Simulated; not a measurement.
## In2O3: 115In NMR of the central transition

Cell: a Materials Project structure (computed, not necessarily an observed phase) whose atoms were relaxed with r2SCAN, the cell held.

Space group R-3c:H (No. 167); a = 5.5162, c = 14.5911 Å, γ = 120.00°.

```
site  Wyckoff  site symmetry       x       y       z
  In      12c             3.  0.0000  0.0000  0.1431
   O      18e             .2  0.6302  0.9635  0.9167
```

One atom of each set is listed; the run and its k-mesh use a cell of 10 atoms with edges of 5.81, 5.81, 5.81 Å.

Method: Kohn–Sham DFT, r2SCAN, plane waves and PAW, scalar-relativistic, 500 eV cutoff, Γ-centred 6×6×6 k-points, Fermi–Dirac smearing 0.01 eV.

115In has I = 9/2 and Q = 772.0 mb (Pyykkö 2018); at 23.5 T its Larmor frequency is ν₀ = 220.6 MHz (from the bare nuclear moment; shielding lowers the observed one by a per cent or two). Only the quadrupole interaction is simulated: positions count from each site's isotropic chemical shift, and shift anisotropy, dipolar and J coupling are left out.

(1) Simulate the second-order pattern (static powder, Gaussian broadening 4 kHz) of site In (6 O at 2.13–2.26 Å).

Results:

(1) The calculation gives C_Q = 82.9 MHz and η = 0.00, so ν_Q = 3.46 MHz and the centre of gravity lies at -196 ppm (-43.3 kHz).

```tsv
offset (kHz)	height
-157.0	0
-146.1	96
-135.2	100
-124.3	66
-113.4	53
-102.5	47
-91.6	42
-80.6	40
-69.7	37
-58.8	37
-47.9	35
-37.0	35
-26.1	34
-15.2	34
-4.3	34
6.6	27
17.5	28
28.4	30
39.3	33
50.2	38
61.1	46
72.0	71
82.9	68
93.8	0
```

An axis of threefold or higher order runs through In, so V_zz lies along it and η is zero.

Without spin–orbit coupling (the program notes it for In) the gradients can shift by some per cent, and by up to a factor of two, as the program warns.

The relaxation (2 steps) took 81 s of wall time (81 s of CPU time) and 0.99 GiB at its peak, on 1 thread of Arm Neoverse V2 (aarch64; 8 cores open to the job, memory cap 3.0 GiB, no GPU), a shared host with a load of 0.6 a core.
